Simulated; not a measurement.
# V3S4: a scan of SCF settings

V3S4 is taken in the coordinates of a database entry, unrelaxed (space group P6_3/m), 14 atoms in the cell. Forces or pressure are large there, so the entry is far from the computed equilibrium and may be faulty or of a sample under other conditions, or the chosen U doesn't suit it. Source: COD entry 2001605, which need not be the ambient phase.

```yaml
crystal:
  lattice:
    - [9.11800, 0.00000, 0.00000]
    - [-4.55900, 7.89642, 0.00000]
    - [0.00000, 0.00000, 3.30350]
  atoms:
    - { symbol: V, position: [0.48740, 0.12160, 0.25000] }
    - { symbol: V, position: [0.36580, 0.48740, 0.75000] }
    - { symbol: V, position: [0.87840, 0.36580, 0.25000] }
    - { symbol: V, position: [0.51260, 0.87840, 0.75000] }
    - { symbol: V, position: [0.63420, 0.51260, 0.25000] }
    - { symbol: V, position: [0.12160, 0.63420, 0.75000] }
    - { symbol: S, position: [0.34740, 0.29710, 0.25000] }
    - { symbol: S, position: [0.05030, 0.34740, 0.75000] }
    - { symbol: S, position: [0.70290, 0.05030, 0.25000] }
    - { symbol: S, position: [0.65260, 0.70290, 0.75000] }
    - { symbol: S, position: [0.94970, 0.65260, 0.25000] }
    - { symbol: S, position: [0.29710, 0.94970, 0.75000] }
    - { symbol: S, position: [0.33333, 0.66667, 0.25000] }
    - { symbol: S, position: [0.66667, 0.33333, 0.75000] }
```

Numbers behind element symbols give the atom's place in this list.

These are results of DFT, r2SCAN+U, PAW, plane waves, scalar-relativistic in a development build ahead of 0.2.0, not measurements.

```
Hubbard term (Dudarev form) : U − J = 2.6 eV on V d, on Löwdin-orthonormalised all-electron atomic orbitals
Plane-wave cutoff           : 500 eV
k-point mesh                : 2×2×5 (Γ-centred)
Occupations                 : Fermi–Dirac smearing, 0.05 eV
Spin                        : collinear, starting moments V1 2.00, V2 2.00, V3 2.00, V4 2.00, V5 2.00, V6 2.00 μB
```

Moments by site are taken inside atomic spheres; the rest lies between them.

The starting density is a sum of atomic densities. β is the mixing step of the charge; the magnetisation has a step of its own, which the program sets unless it is named.

A static U favours moments and orbital order; the result depends on U and need not be the measured state. Only one magnetic start was run, with no search, so the state need not be the lowest.

Machine: 2 threads of Intel(R) Xeon(R) Platinum 8559C, on a shared host.

One run per row. The search for lower states is off throughout, and rows that name a mixer don't switch to direct minimisation unless they say so. “A, then B” is a new run with the settings A changed by B. Counts include iterations that the program adds to test a close or to solve more bands, and some failed runs stop two short of their limit.

```csv
settings,iteration limit,outcome,wall time (s),result against the default run
default SCF settings,default,converged in 28 iterations,45,reference
"Anderson, β 0.02, history 4, no preconditioner",60,not converged after 60 iterations,70,slow
"Anderson, β 0.02, history 4, no preconditioner, then iteration limit raised to 200",200,converged in 80 iterations,99,"the same free energy, forces change by up to 0.001 eV/Å"
"Anderson, β 0.02, history 4, no preconditioner, then β raised to 0.5",60,converged in 24 iterations,39,the same free energy
"Anderson, β 0.02, history 4, no preconditioner, then Kerker preconditioner added",60,not converged after 60 iterations,65,slow
"Fermi–Dirac width 0.0005 eV, no switch to direct minimisation",60,converged in 21 iterations,32,"free energy shifted by +2.0 meV/atom, zero-width estimate unchanged, forces change by up to 0.035 eV/Å, pressure 17.1 GPa against 17.0"
"Anderson, β 1.0, backtracking line search",60,converged in 29 iterations,43,the same free energy
fixed occupations,60,input refused,0.12,"inconsistent input (scf.occupations.method, magnetization): a σ = 0 step fill (method: fixed, or a smearing width below the step floor) with no hard lock on the total moment puts the same N_el/2 bands in each spin channel, [...]"
"fixed occupations, then Fermi–Dirac smearing of 0.1 eV",60,converged in 24 iterations,37,"free energy shifted by -5.4 meV/atom, zero-width estimate shifted by -0.6 meV/atom, forces change by up to 0.064 eV/Å"
iteration limit 5,5,not converged after 5 iterations,12,cut off early
"iteration limit 5, then iteration limit raised to 200",200,converged in 28 iterations,39,the same free energy
"one k-point (Gamma), no switch to direct minimisation",60,converged in 27 iterations,21,"free energy shifted by +787 meV/atom, forces change by up to 2.198 eV/Å, pressure 23.0 GPa against 17.0"
"Broyden, β 0.5, history 3, no preconditioner",60,converged in 24 iterations,36,the same free energy
"Broyden, β 0.3, history 8, no preconditioner",60,converged in 26 iterations,40,the same free energy
"Broyden, β 0.7, preconditioner Kerker",60,converged in 27 iterations,39,the same free energy
```

With the default settings (Broyden mixing, preconditioner Kerker) the run converges, ferromagnetic, site moments V1 2.03, V2 2.03, V3 2.03, V4 2.03, V5 2.03, V6 2.03 μB, total 14.00 μB per cell, no gap on the k-mesh. At the default threshold and band count the same state takes 24 iterations at best (“Anderson, β 0.02, history 4, no preconditioner, then β raised to 0.5”) and 80 at worst (“Anderson, β 0.02, history 4, no preconditioner, then iteration limit raised to 200”). 4 of 15 runs gave no result.
